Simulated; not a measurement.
**AlBO3: a line through a two-coordinate scan**

Aim: follow the energy of AlBO3 (R-3c, No. 167; 10 atoms in the cell) along one coordinate, strain +e along x and -e along y, with the other held at engineering shear strain xy = 0.0 %.

Program: an electronic-structure code. Level of theory: DFT PBE, scalar-relativistic, plane waves, PAW. These are calculated values, not measurements.

1 further run of the same task is left out (set aside as unsound or not needed).

## (1) Starting point

Symmetry: R-3c, No. 167, trigonal system. The conventional cell has a = 4.505 Å, b = 4.505 Å, c = 13.921 Å, α = 90.00°, β = 90.00°, γ = 120.00°. Around Al (site symmetry -3) lie 6 O at 1.95 Å. B (site symmetry 32) has 3 O at 1.39 Å as nearest neighbours. O (site symmetry 2) is surrounded by 1 B at 1.39 Å and 2 Al at 1.95 Å.

Coordinates:

```cif
data_structure
_symmetry_space_group_name_H-M 'R-3c:H'
_symmetry_Int_Tables_number 167
_cell_length_a 4.5052
_cell_length_b 4.5052
_cell_length_c 13.9212
_cell_angle_alpha 90.000
_cell_angle_beta 90.000
_cell_angle_gamma 120.000
_cell_volume 244.70
loop_
_atom_site_label
_atom_site_type_symbol
_atom_site_symmetry_multiplicity
_atom_site_Wyckoff_symbol
_atom_site_fract_x
_atom_site_fract_y
_atom_site_fract_z
_atom_site_occupancy
Al1 Al 6 b 0.66667 0.33333 0.33333 1
B1 B 6 a 0.00000 0.00000 0.25000 1
O1 O 18 e 0.69229 0.00000 0.25000 1
```

It is the result of an earlier relaxation at this level (volume 8.16 Å³/atom; gap on the mesh: 5.87 eV).

## (2) The scan

The energy is mapped over two homogeneous strains (x along [1 0 0], y along [1 2 0], z along [0 0 1] of the conventional cell).

The axes are (1) engineering shear strain xy: 9 values from −22.0 %; (2) strain +e along x and -e along y: 9 values from −11.00 %.

Nothing else is relaxed (fractional coordinates fixed). Energies count from the relaxed crystal. Points are written as (first, second).

## (3) Grid point (0.0 %, −11.00 %)

Input file input.yaml:

```yaml
crystal:
  lattice:
    - [2.0047941145, 1.4435842113, 4.6404094437]
    - [-2.0047941145, 1.4435842113, 4.6404094437]
    - [0.0, -2.8871684227, 4.6404094436]
  atoms:
    - { symbol: Al, position: [0.5, 0.5, 0.5] }
    - { symbol: Al, position: [0.0, 0.0, 0.0] }
    - { symbol: B, position: [0.75, 0.75, 0.75] }
    - { symbol: B, position: [0.25, 0.25, 0.25] }
    - { symbol: O, position: [0.4422870124, 0.0577129876, 0.75] }
    - { symbol: O, position: [0.75, 0.4422870124, 0.0577129876] }
    - { symbol: O, position: [0.0577129876, 0.75, 0.4422870124] }
    - { symbol: O, position: [0.5577129876, 0.9422870124, 0.25] }
    - { symbol: O, position: [0.25, 0.5577129876, 0.9422870124] }
    - { symbol: O, position: [0.9422870124, 0.25, 0.5577129876] }
basis:
  ecutwfc: 520.0
kpoints:
  mp_grid: { grid: [6, 6, 6] }
hamiltonian:
  xc: pbe
scf:
  occupations: { method: gaussian, width: 0.05 }
output:
  forces: true
  stress: true
  eigenvalues: true
```

Command:

```console
> dft run input.yaml --threads 2 --pin off --max-ram 4096MiB --backend cpu --events-out ev --progress --plain --runs-dir out
```

Further runs follow: the other points of the line.

Q: Predict the outcome of this session. Wanted: for each run, strain +e along x and -e along y; energy; slope; pressure; largest force on an atom.

As calculated:

```
strain +e along x and -e along y (%)  step  energy (meV/atom)  slope (meV/atom per %)  pressure (GPa)  band gap on the k-mesh (eV)  largest force on an atom (eV/Å)
                              −11.00     3                273                     −50            12.2                         5.29                              6.4
                               −8.25     4                154                     −37             6.7                         5.52                              4.2
                               −5.50     5                 68                     −25             2.9                         5.65                              2.5
                               −2.75     6                 17                     −12             0.7                         5.75                              1.1
                                0.00     –                  0                       0             0.0                         5.87                              0.0
                                2.75     7                 18                      13             0.7                         5.72                              0.9
                                5.50     8                 72                      27             2.8                         5.51                              1.7
                                8.25     9                165                      41             6.4                         5.11                              2.3
                               11.00    10                301                      58            11.5                         4.48                              2.9
```

Energies count from the relaxed crystal. Rows without a step come from runs not printed here or follow by symmetry. Slopes come from the forces (and the stress, where the cell changes), not from differences of energies.

In words: The lowest point of the line is at 0.00 %, 0 meV/atom from the zero. Energies and slopes round the minimum, fitted together, put the minimum at 0.000 %, with a curvature of about 4.6 meV/atom per %². Divided by the reference volume, that is a stiffness of about 900 GPa for this pattern of strain, with the ions clamped. The highest point computed, at 11.00 %, lies 301 meV/atom above the lowest. This is one cut through a surface in two coordinates; it holds the lowest point sampled, which need not be a minimum. A rigid map gives upper bounds: relaxing the other coordinates can only lower a point.

These are semilocal Kohn-Sham gaps, which aren't the measured quantity. Such gaps usually fall short of the measured ones.

Run times: 10 timed runs behind this (inputs of 10 atoms) took 5.5 s to 6.8 min of wall time each (median 6.1 s), on 2 threads of Arm Neoverse V2. Among them: PBE single point (8 runs), 5.5 to 7.3 s each; PBE cell relaxation, 20 s. The times give a sense of scale, and aren't a controlled comparison. The hosts were shared, and the program was a development build.
